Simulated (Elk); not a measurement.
# An inverse problem

Cell vectors (Å):

```
0.0000 2.4250 2.4250
2.4250 0.0000 2.4250
2.4250 2.4250 0.0000
```

```json
{"atom": "X", "a": "0.0000", "b": "0.0000", "c": "0.0000"}
{"atom": "S", "a": "0.7500", "b": "0.7500", "c": "0.7500"}
```

The calculation used TB-mBJ, all-electron APW+lo in Elk 11.2.3 with local patches, scalar-relativistic. k mesh 16×16×16, line width of 0.109 eV, RKmax 7.5.

Independent-particle optical response of a crystal from Kohn-Sham bands on the k mesh, Lorentzian lines, no local fields or excitons; Cartesian axes as in the cell vectors.

- Line width: 0.1088 eV
- Further gaussian width: 0.3 eV

```
photon energy (eV)  dielectric imag xx
               0.8                0.01
               1.6                0.02
               2.4                0.03
               3.2                0.06
                 4                0.09
               4.8                0.15
               5.6                0.35
               6.4                2.63
               7.2               12.31
                 8               15.08
               8.8                9.98
               9.6                6.48
              10.4                4.29
              11.2                2.99
                12                2.48
              12.8                2.07
              13.6                1.52
              14.4                1.17
              15.2                0.94
                16                0.72
              16.8                0.59
              17.6                0.47
              18.4                0.39
              19.2                 0.3
                20                0.39
```

Q: All X atoms are one element. Which one was computed?

A: Be; the crystal is BeS (F-43m).

Caveats: an audit marked the listed cell as up to 0.3 per cent off later refinements; this read-out of Elk was held against a second program or published values on a few crystals only; TB-mBJ has no energy functional, levels alone carry meaning; spectra summed at the mesh points alone.

Cost: the Elk run behind this (2 atoms in its input) took 6 s of wall time on one thread of Arm Neoverse V2. The command was `OMP_NUM_THREADS=1 elk`. The host was shared, so the time is rough.
